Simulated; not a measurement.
# A vibration from a frozen displacement in GaN

Computed with DFT PBE, scalar-relativistic, plane waves, PAW. The runs took a 420 eV cutoff, a Γ-centred 10×10×10 mesh and Gaussian smearing (0.05 eV). No spin polarisation. Energies are free energies at this smearing, counted from the undisturbed cell; pressure is positive in compression.

The undisturbed cell (relaxed at this level; this zinc-blende form isn't the usual structure):

```xyz
2
Lattice="0.0000 2.2742 2.2742 2.2742 0.0000 2.2742 2.2742 2.2742 0.0000" Properties=species:S:1:pos:R:3 pbc="T T T"
Ga    0.0000    0.0000    0.0000
N     3.4114    3.4114    3.4114
```

Every N atom is moved by x along the Cartesian unit vector (0.577, -0.577, -0.577); the cell and all other atoms stay fixed. The cell's volume is 23.53 Å³; the moved atoms weigh 14.007 u together and the others 69.723 u.

| x (Å) | ΔE (meV/cell) | total force on the moved atoms along the move (eV/Å) | pressure (GPa) |
| --- | --- | --- | --- |
| -0.1000 | 48.32 | 0.8844 | 0.7656 |
| -0.0750 | 28.36 | 0.7082 | 0.4528 |
| -0.0500 | 13.15 | 0.5037 | 0.2129 |
| -0.0250 | 3.43 | 0.2685 | 0.0587 |
| 0.0000 | 0.00 | 0.0000 | 0.0041 |
| 0.0250 | 3.73 | -0.3045 | 0.0638 |
| 0.0500 | 15.55 | -0.6483 | 0.2534 |
| 0.0750 | 36.50 | -1.0346 | 0.5898 |
| 0.0875 | 50.73 | -1.2448 | 0.8185 |
| 0.1000 | 67.67 | -1.4672 | 1.0906 |

Question: What frequency belongs to this motion?

Answer: The force constant is k = −dF/dx = 11.459 eV/Å², from the parabola through x = -0.0250, 0 and 0.0250. In every cell the moved atoms swing against the rest, so the mass is μ = m₁m₂/(m₁ + m₂) = 11.664 u, and ν̃ = 521.5 cm⁻¹ × √(|k|/μ) = 517 cm⁻¹. To first order in x, and within 1 %, the force on every atom lies along the move and, within each of the two groups, in proportion to the atom's mass, so this is itself a mode at the zone centre of this cell, taken without macroscopic field (the transverse frequency in a polar insulator).

Question: How far does the harmonic law reach?

Answer: At x = -0.100 Å, kx²/2 = 57.30 meV against the computed 48.32 meV (-15.7 %): the well softens in this direction at large amplitude.

Cost: 10 runs of about 0.3 core-minutes in all, on Intel Xeon 6975P-C (Granite Rapids) (shared hosts).